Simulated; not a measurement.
**CrB2 (P6/mmm): magnetic orders compared**

The task here is to estimate one member of a computed series from the others.

Method: DFT PBE, scalar-relativistic, plane waves, PAW.

## Starting point

It takes space group P6/mmm (No. 191, hexagonal). The conventional cell has a = 2.958 Å, b = 2.958 Å, c = 3.029 Å, α = 90.00°, β = 90.00°, γ = 120.00°. Cr (site symmetry 6/mmm) is surrounded by 12 B at 2.28 Å. B (site symmetry -6m2) is surrounded by 3 B at 1.71 Å and 6 Cr at 2.28 Å.

Structure file:

```
Cr B
1.0
     2.95833    0.00000    0.00000
    -1.47916    2.56199    0.00000
     0.00000    0.00000    3.02937
Cr B
1 2
Direct
  0.00000 0.00000 0.00000
  0.33333 0.66667 0.50000
  0.66667 0.33333 0.50000
```

This cell comes from an earlier session at PBE: 7.653 Å³/atom at -0.04 GPa, on a 16×16×14 mesh.

Set-up of the first run:

input.yaml reads:

```yaml
crystal:
  lattice:
    - [2.9583276073, 0.0, 0.0]
    - [-1.4791638037, 2.5619868607, 0.0]
    - [0.0, 0.0, 6.0587429998]
  atoms:
    - { symbol: Cr, position: [0.0, 0.0, 0.0], spin: 2.0 }
    - { symbol: B, position: [0.3333333333, 0.6666666667, 0.25] }
    - { symbol: B, position: [0.6666666667, 0.3333333333, 0.25] }
    - { symbol: Cr, position: [0.0, 0.0, 0.5], spin: 2.0 }
    - { symbol: B, position: [0.3333333333, 0.6666666667, 0.75] }
    - { symbol: B, position: [0.6666666667, 0.3333333333, 0.75] }
basis:
  ecutwfc: 420
  ecutrho_ratio: 4
kpoints:
  mp_grid: { grid: [12, 12, 6] }
hamiltonian:
  xc: pbe
scf:
  occupations: { method: gaussian, width: 0.05 }
  lower_state_search: "off"
output:
  forces: true
  stress: true
  eigenvalues: true
  populations: true
magnetization:
  spin_polarized: true
```

Run with:

```console
dft run input.yaml --threads 2 --pin off --max-ram 5120MiB --backend cpu --events-out ev --progress --plain --runs-dir out
```

Among the steps run: Ferromagnetic, larger cell; Antiferromagnetic, propagation vector (0, 0, 1/2); Antiferromagnetic, propagation vector (0, 1/2, 1/2); Antiferromagnetic, propagation vector (0, 1/2, 0); No spin polarisation.

One table of the session follows, with a row left open; its other results are not shown here.

It belongs to the step «The orders side by side». 

| order | above the lowest (meV/atom) | largest moment (μB) |
| --- | --- | --- |
| ferromagnetic | 13.5 | 1.00 |
| antiferromagnetic, propagation vector (0, 0, 1/2) | ? | ? |
| antiferromagnetic, propagation vector (0, 1/2, 1/2) | 15.6 | 1.30 |
| antiferromagnetic, propagation vector (0, 1/2, 0) | 0.0 | 1.17 |
| no spin polarisation | 34.0 | 0.00 |

Q: Estimate the row for antiferromagnetic, propagation vector (0, 0, 1/2) from the others.

**Answer.** above the lowest (meV/atom): 22.3; largest moment (μB): 1.27. In the column «above the lowest (meV/atom)» it lies between antiferromagnetic, propagation vector (0, 1/2, 1/2) (15.6) and no spin polarisation (34.0).

The first row is the run of the earlier session that started with parallel moments (-1230.1992 eV/atom).

Caveats from the session: Only these orders were tried, at zero temperature; the one found in experiment may not be among them.

Wall-clock times with 3 to 6 atoms in the input, where recorded: PBE single point (7 runs), 7.1 s to 2 min each; PBE cell relaxation (2 runs), 2.4 to 4.9 min each. They ran on 2 threads of AMD EPYC (Zen 3). This isn't a like-for-like benchmark. The hosts were shared with other jobs. The program was a development build.
